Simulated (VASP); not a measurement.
# Find the fault: BAs, excitations by TDDFT

BAs, F-43m (no. 216), 2 atoms in the cell. PBE, TDDFT by the Casida equation; PAW potentials As_GW, B_GW (PBE set).

VASP stops with «The number of conduction bands in the BSE kernel exeeds NBANDS.Reduce NBANDSV or redo the preceeding steps with larger NBANDS».

The input:

INCAR.step1:
```
ALGO = Normal
CSHIFT = 0.1
EDIFF = 1E-7
ENCUT = 320
GGA = PE
ISMEAR = 0
KPAR = 4
LASPH = True
LCHARG = False
LOPTICS = True
LWAVE = True
NBANDS = 16
NEDOS = 2000
PREC = Accurate
SIGMA = 0.02
```

INCAR.step2:
```
ALGO = TDHF
ANTIRES = 0
CSHIFT = 0.15
EDIFF = 1E-7
ENCUT = 320
ENCUTGW = 150
GGA = PE
IBSE = 2
ISMEAR = 0
ISTART = 1
KPAR = 4
LADDER = False
LASPH = True
LCHARG = False
LFXC = True
LHARTREE = True
LWAVE = False
NBANDS = 16
NBANDSO = 3
NBANDSV = 400
NBSEEIG = 4
NOMEGA = 1000
OMEGAMAX = 25
PREC = Accurate
PRECFOCK = Normal
SIGMA = 0.02
```

KPOINTS:
```
Automatic mesh
0
Gamma
  6 6 6
  0 0 0
```

POSCAR:
```
BAs
1.0
    0.0000000000      2.3885000000      2.3885000000
    2.3885000000      0.0000000000      2.3885000000
    2.3885000000      2.3885000000      0.0000000000
As B
1 1
Direct
    0.7500000000      0.7500000000      0.7500000000
    0.0000000000      0.0000000000      0.0000000000
```

Commands (each step's output is kept before the next begins):
```
cat potpaw_PBE.64/As_GW/POTCAR potpaw_PBE.64/B_GW/POTCAR > POTCAR
cp INCAR.step1 INCAR
mpirun -np 4 vasp_std > vasp.out
cp INCAR.step2 INCAR
mpirun -np 4 vasp_std > vasp.out
```

## Answer

Cause: more empty bands asked for than the orbitals hold.

Changes that mend it:
```
(step 2)
- NBANDSV = 400
+ NBANDSV = 4
```
